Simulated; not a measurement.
## CrSBr

The computed numbers are results of r²SCAN, scalar-relativistic (collinear spin) in a plane-wave PAW code at 500 eV, 8×6×4 k-mesh, Gaussian smearing of 0.05 eV; PAW files: the program's generated set soft_2.

```yaml
crystal:
  lattice:
    - [3.53943, 0.00000, 0.00000]
    - [0.00000, 4.75669, 0.00000]
    - [0.00000, 0.00000, 8.39680]
  atoms:
    - { symbol: Br, position: [0.00000, 0.00000, 0.66620] }
    - { symbol: Br, position: [0.50000, 0.50000, 0.33380] }
    - { symbol: Cr, position: [0.50000, 0.00000, 0.87883] }
    - { symbol: Cr, position: [0.00000, 0.50000, 0.12117] }
    - { symbol: S, position: [0.50000, 0.50000, 0.92939] }
    - { symbol: S, position: [0.00000, 0.00000, 0.07061] }
```

The chain of runs began from a structure of the Materials Project database, expanded in volume; all values here are this work's own. Such entries can be computed or ordered models and not known phases.

Magnetic state: ferromagnetic, site spin moments Cr 2.79; S -0.12 μB.

The run above is the reference. The same cell was run again with other input settings; several of them aren't fit for production, so the rows show the settings' effect and aren't properties of the material.

```tsv
keys changed	outcome	ΔE (meV/atom)	P (GPa)	gap on the mesh (eV)	cell moment (μB)	largest force component (eV/Å)	SCF iterations	rough core-seconds	new warnings
none (reference)	converged	0.0	0.0	0.99	6.00	0.004	–	–	–
kpoints.mp_grid.grid: [8, 6, 4] → [12, 9, 6]	converged	-0.5	0.0	0.98	6.00	0.004	21	400	–
scf.eigensolver.kind: "davidson"; basis.precision: "f64"; kpoints.mp_grid.grid: [8, 6, 4] → [3, 2, 1]; scf.occupations.width: 0.05 → 0.3	converged	43.4	0.4	1.19	6.00	0.192	21	30	–
scf.n_extra_bands: 1; hamiltonian.xc: "r2scan" → "rpbe"	refused	–	–	–	–	–	0	0.19	–
```

ΔE is the energy with the smearing extrapolated to zero. It is left out where the change alters the Hamiltonian or the spin treatment. The varied runs start from atomic densities (corrected by the program's trained start where that serves), with the default search for lower states unless a row changes it, while the reference went on from a saved state, so a magnet may end in another state whatever the setting.

- Message for «scf.n_extra_bands: 1; hamiltonian.xc: "r2scan" → "rpbe"»: inconsistent input (scf.n_extra_bands): n_bands = 28 cannot host the net starting moment |Σ_I m_I| = 6.0000 μB: with N_el = 54 the majority spin channel must hold (N_el + |M|)/2 = 30.0000 electrons at no more than one per band — at least 30 bands (28 bands cap the reachable moment at 2·n_bands − N_el = 2.0000 μB); …

Question: What happens with these changes: kpoints.mp_grid.grid: [8, 6, 4] → [12, 9, 6]; hamiltonian.pseudopotentials: {"kind": "nc"}?

Answer: outcome converged, P (GPa) -2.9, gap on the mesh (eV) 1.30, cell moment (μB) 6.00, largest force component (eV/Å) 0.483, SCF iterations 19, rough core-seconds 400, new warnings cutoff below recommended.

Question: What happens with these changes: kpoints.mp_grid.grid: [8, 6, 4] → [6, 5, 3]; hamiltonian.hubbard: {"sites": [{"species": "Cr", "l": "d", "u_eff": 6.0}], "double_counting": "fll"}?

Answer: outcome converged, P (GPa) 4.7, gap on the mesh (eV) 0.64, cell moment (μB) 6.00, largest force component (eV/Å) 0.485, SCF iterations 28, rough core-seconds 110.

Other pseudopotential files need their own cutoff; where it is too low, pressure and moments show the cutoff and not the files.

1 further run (cut off, refused for memory, with changed atoms or starts, or in doubt) is left out.

Of the reference: Kohn–Sham gaps of semilocal functionals lie under measured ones, often by a third or more. The run wasn't fully tested for a lower electronic state. Site moments are of spin, integrated over atomic spheres. The structure is built of weakly bound layers, and this functional has no dispersion term, so their spacing and all that hangs on it (volume, the soft elastic constants, low modes, dielectric constants) are poorly given.

Hardware used for the timed runs behind this: 4 threads of Arm Neoverse V2. The machines were shared with other jobs. The program was a development build.
